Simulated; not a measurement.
Molecular dynamics on a 2×2×1 supercell (24 atoms) of Cu2Sb (P4/nmm), relaxed with r2SCAN. Forces come from PBEsol: a Nosé-Hoover thermostat at fixed volume, 100 K, steps of 1 fs. Classical nuclei, no spin polarisation; a few dozen steps show the first response, not equilibrium.

```yaml
crystal:
  lattice:
    - [8.0207937705, 0.0, 0.0]
    - [0.0, 8.0207937705, 0.0]
    - [0.0, 0.0, 6.0272542844]
  atoms:
    - { symbol: Cu, position: [0.0, 0.0, 0.0] }
    - { symbol: Cu, position: [0.25, 0.25, 0.0] }
    - { symbol: Cu, position: [0.25, 0.0, 0.2666302716] }
    - { symbol: Cu, position: [0.0, 0.25, 0.7333697284] }
    - { symbol: Sb, position: [0.25, 0.0, 0.7034489937] }
    - { symbol: Sb, position: [0.0, 0.25, 0.2965510063] }
    - { symbol: Cu, position: [0.0, 0.5, 0.0] }
    - { symbol: Cu, position: [0.25, 0.75, 0.0] }
    - { symbol: Cu, position: [0.25, 0.5, 0.2666302716] }
    - { symbol: Cu, position: [0.0, 0.75, 0.7333697284] }
    - { symbol: Sb, position: [0.25, 0.5, 0.7034489937] }
    - { symbol: Sb, position: [0.0, 0.75, 0.2965510063] }
    - { symbol: Cu, position: [0.5, 0.0, 0.0] }
    - { symbol: Cu, position: [0.75, 0.25, 0.0] }
    - { symbol: Cu, position: [0.75, 0.0, 0.2666302716] }
    - { symbol: Cu, position: [0.5, 0.25, 0.7333697284] }
    - { symbol: Sb, position: [0.75, 0.0, 0.7034489937] }
    - { symbol: Sb, position: [0.5, 0.25, 0.2965510063] }
    - { symbol: Cu, position: [0.5, 0.5, 0.0] }
    - { symbol: Cu, position: [0.75, 0.75, 0.0] }
    - { symbol: Cu, position: [0.75, 0.5, 0.2666302716] }
    - { symbol: Cu, position: [0.5, 0.75, 0.7333697284] }
    - { symbol: Sb, position: [0.75, 0.5, 0.7034489937] }
    - { symbol: Sb, position: [0.5, 0.75, 0.2965510063] }
kpoints:
  mp_grid: { grid: [2, 2, 2] }
hamiltonian:
  xc: pbesol
scf:
  occupations: { method: fermi_dirac, width: 0.02 }
md:
  ensemble: nvt_nose_hoover
  temperature: 100
  timestep: 1.0
  n_steps: 40
  initial_velocities: maxwell_boltzmann
  seed: 5830
```

Command: `dft run input.yaml --threads 4 --pin off --max-ram 4608MiB --backend cpu --events-out ev --progress --plain --runs-dir out`. It ended after 7.6 min on 4 threads of Arm Neoverse N1, with other jobs on the host; peak host memory 2.6 GiB.

```tsv
step	t (fs)	T (K)	free energy F from step 0 (meV/atom)	kinetic energy (meV/atom)	largest force (eV/Å)
0	0	100	0.0	12.4	0.12
1	1	100	0.0	12.4	0.13
2	2	100	0.1	12.3	0.14
3	3	99	0.1	12.3	0.16
4	4	99	0.2	12.2	0.17
5	5	98	0.3	12.1	0.19
6	6	97	0.3	12.0	0.20
7	7	96	0.5	11.9	0.22
8	8	95	0.6	11.8	0.23
9	9	94	0.7	11.7	0.25
10	10	93	0.9	11.5	0.27
11	11	92	1.0	11.4	0.28
12	12	91	1.2	11.2	0.30
13	13	89	1.4	11.0	0.31
14	14	88	1.6	10.8	0.33
15	15	86	1.8	10.6	0.35
16	16	84	2.0	10.4	0.36
17	17	82	2.2	10.2	0.38
18	18	81	2.4	10.0	0.39
19	19	79	2.6	9.8	0.41
20	20	77	2.9	9.5	0.42
21	21	75	3.1	9.3	0.43
22	22	73	3.4	9.0	0.45
23	23	71	3.6	8.8	0.46
24	24	69	3.9	8.5	0.48
```

The temperature goes from 100 K to 69 K in 24 fs. The thermostat hasn't had time to restore it. The atoms start on their lattice sites with kinetic energy alone, so much of it first passes into potential energy. By the last step the atoms have moved 0.04 Å in the root mean square, the drift of the whole cell taken out, 0.06 Å at most. The job's limit cut the run after 24 of 40 steps.

Positions (Å) and forces (eV/Å) at step 24:
```
Cu  -0.014   0.023  -0.012     0.067  -0.192   0.097
Cu   1.976   1.959   0.011     0.088   0.198  -0.002
Cu   1.990  -0.002   1.664     0.064  -0.014  -0.119
Cu  -0.036   1.994   4.432     0.103   0.079  -0.191
Sb   1.995  -0.003   4.264     0.073   0.037  -0.245
Sb  -0.007   2.002   1.789     0.065   0.116   0.148
Cu   0.031   4.006  -0.034    -0.121  -0.043   0.261
Cu   2.014   6.027  -0.010    -0.008   0.038   0.220
Cu   1.988   4.050   1.616     0.066  -0.151   0.047
Cu   0.057   5.984   4.424    -0.234   0.194  -0.098
Sb   1.988   4.011   4.265     0.068  -0.235  -0.408
Sb  -0.008   6.009   1.793     0.065   0.055   0.034
Cu   4.024  -0.021  -0.022    -0.039   0.014   0.149
Cu   6.020   1.968   0.000    -0.044   0.196   0.014
Cu   6.026   0.008   1.579    -0.079  -0.096   0.178
Cu   4.037   1.993   4.422    -0.114   0.017  -0.159
Sb   6.041   0.024   4.206    -0.107  -0.248   0.016
Sb   4.017   2.040   1.757    -0.052  -0.083   0.245
Cu   3.984   4.019  -0.046     0.126  -0.006   0.284
Cu   6.018   6.007   0.014    -0.046   0.132  -0.177
Cu   6.073   4.027   1.598    -0.171  -0.102   0.102
Cu   3.977   6.003   4.402     0.173   0.074   0.002
Sb   6.020   4.021   4.263    -0.014  -0.047  -0.269
Sb   3.995   6.001   1.809     0.070   0.070  -0.129
```
